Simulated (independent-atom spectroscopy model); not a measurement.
Simulated microprobe data: single-scattering Monte Carlo (8000 tracks, Dirac elastic cross sections, Joy-Luo stopping), k-ratios against notional pure-element standards, absorption on the way out, no fluorescence or Coster-Kronig feeding. H to Be give no line.

Question: At 10 keV and take-off angle 40° a compound of density 5.93 g/cm³ gives the k-ratios La Lα 0.910, Al Kα 0.0484. It holds only these elements. What is its simplest formula?

Answer: The composition follows by iterating the matrix correction: La₃Al, with mass fractions La 93.9 %, Al 6.1 %. The matrix corrections, mass fraction over k-ratio, are La 1.03, Al 1.26; the escaping fractions of the generated X-rays are La 0.97, Al 0.56.

Run: 0.61 s of CPU time on 1 thread of Intel(R) Xeon(R) Processor @ 2.60GHz (shared host), peak memory 0.87 GiB. The time includes the standards where they had not yet been cached.
